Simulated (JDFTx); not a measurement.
# SnS2 (Berndtite-2T) under changes of volume

One of the cells (22.432 Å³/atom); the others are scaled copies at fixed shape and fractional positions:

```xyz
3
Lattice="3.6390 0.0000 0.0000 -1.8195 3.1515 0.0000 0.0000 0.0000 5.8680" Properties=species:S:1:pos:R:3 pbc="T T T"
Sn    0.0000    0.0000    0.0000
S     1.8195    1.0505    4.4010
S     0.0000    2.1010    1.4670
```

| Property | Result |
| --- | --- |
| Program | JDFTx 1.7.0 (patched build) |
| Functional | PBEsol |
| Potentials or basis | PseudoDojo-SR-PBEsol-0.4.1-standard with smoothed tails |
| Cutoff | 980 eV |
| Density cutoff | 7837 eV |
| k mesh | 8 × 8 × 5 |
| Occupations | fermi-dirac, width 0.05 eV |
| Spin | no spin polarisation |

```tsv
volume (Å³/atom)	energy over the lowest point (meV/atom)	pressure (GPa)	gap on the mesh (eV)	largest force (eV/Å)
21.086	38.68	7.7	1.48	0.824
21.535	?	?	?	?
21.983	8.39	3.3	1.39	0.349
22.432	1.76	1.5	1.35	0.140
22.880	0.00	-0.2	1.31	0.053
23.329	2.60	-1.7	1.27	0.229
23.778	9.08	-3.0	1.23	0.393
```

Question: What does the run at 21.535 Å³/atom give?

Answer: Energy over the lowest point 20.48 meV/atom; pressure 5.4 GPa; gap on the mesh 1.44 eV; largest force 0.576 eV/Å.

Worked out: A Birch-Murnaghan fit of order 3 (a polynomial in V^(-2/3)) to the other rows has its minimum at 22.83 Å³/atom with B0 = V·E''(V) = 80 GPa and B' = 4.8 at fixed shape and positions, which overstates the stiffness. It gives 20.46 meV/atom at 21.535 Å³/atom, against the run's 20.48, and -dE/dV = 5.4 GPa, against 5.4. A straight line through the other rows of the gap, of slope -2.07 eV per unit of ln V, gives 1.43 eV, against the run's 1.44.

Energies are extrapolated to zero smearing.

Caveats: spin-orbit coupling is left out, which moves the levels of the heavy elements; an odd mesh through Γ misses points on the zone boundary, where band edges often lie; this functional lacks dispersion, which binds the layers, so the pressure and a relaxed spacing across them are unreliable.

Time and hardware: 7 timed runs behind this (PBEsol equation of state; inputs of 3 atoms) needed 3 to 3.9 min of wall time each (median 3.3 min), on one thread of Arm Neoverse V2. Launch command: `jdftx -c 1 -i SnS2.in -o SnS2.out`. The hosts were shared with other jobs.
